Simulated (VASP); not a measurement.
Crystal: NbCo2.

```
Nb Co
1.0
     0.00000    3.38700    3.38700
     3.38700    0.00000    3.38700
     3.38700    3.38700    0.00000
Nb Co
2 4
Direct
  0.75000 0.75000 0.75000
  0.50000 0.50000 0.50000
  0.12500 0.62500 0.12500
  0.12500 0.12500 0.62500
  0.62500 0.12500 0.12500
  0.12500 0.12500 0.12500
```

* Program: VASP 6.6.1
* Task: single point
* Functional: PBE
* Potentials or basis: VASP PAW PBE potentials, release 64 (Nb_sv, Co)
* Cutoff: 520 eV
* k mesh: 7 × 7 × 7
* Occupations: fermi-dirac, width 0.05 eV
* Spin: collinear spin, ferromagnetic start
* Starting moments: [0.0, 0.0, 2.0, 2.0, 2.0, 2.0] μB

On this cell: pressure -5.0 GPa; largest force zero by symmetry; net moment 0.88 μB per cell; site moments Nb -0.03; Co +0.24 μB; band gap on the k mesh none (metal or under the smearing width).

The same run follows on a disturbed copy (atoms moved at random, drawn with an rms of 0.05 Å):

```
CELL_PARAMETERS angstrom
0.00000 3.38700 3.38700
3.38700 0.00000 3.38700
3.38700 3.38700 0.00000
ATOMIC_POSITIONS crystal
Nb 0.75178 0.75176 0.75474
Nb 0.48906 0.49505 0.51281
Co 0.12023 0.63354 0.11197
Co 0.13313 0.12135 0.62870
Co 0.63027 0.12385 0.12986
Co 0.11965 0.12799 0.12349
```

Q: What does the disturbed cell give?

A: The energy (extrapolated to zero smearing) moves by +9.5 meV/atom; pressure -4.5 GPa; largest force 0.692 eV/Å; net moment 0.85 μB per cell; site moments Nb -0.02, -0.03; Co +0.23, +0.24 μB; band gap on the k mesh none (metal or under the smearing width).

Forces on the atoms (eV/Å):
```
Nb  -0.026 -0.113 -0.251
Nb  -0.101  0.036  0.379
Co  -0.099  0.596 -0.336
Co  -0.072 -0.576  0.263
Co   0.133 -0.463 -0.192
Co   0.165  0.520  0.137
```

Stress tensor (GPa, compression positive):
```
-4.65 -0.47 -0.19
-0.47 -4.38  0.10
-0.19  0.10 -4.50
```

Cost: of two timed runs behind this (PBE single point; inputs of 6 atoms), the shorter needed 6.8 min of wall time and the longer 53 min, on one MPI rank of AMD EPYC 7R43 (Zen 3). Launch command: `mpirun -np 1 vasp_std > vasp.out`. The hosts were shared with other jobs.
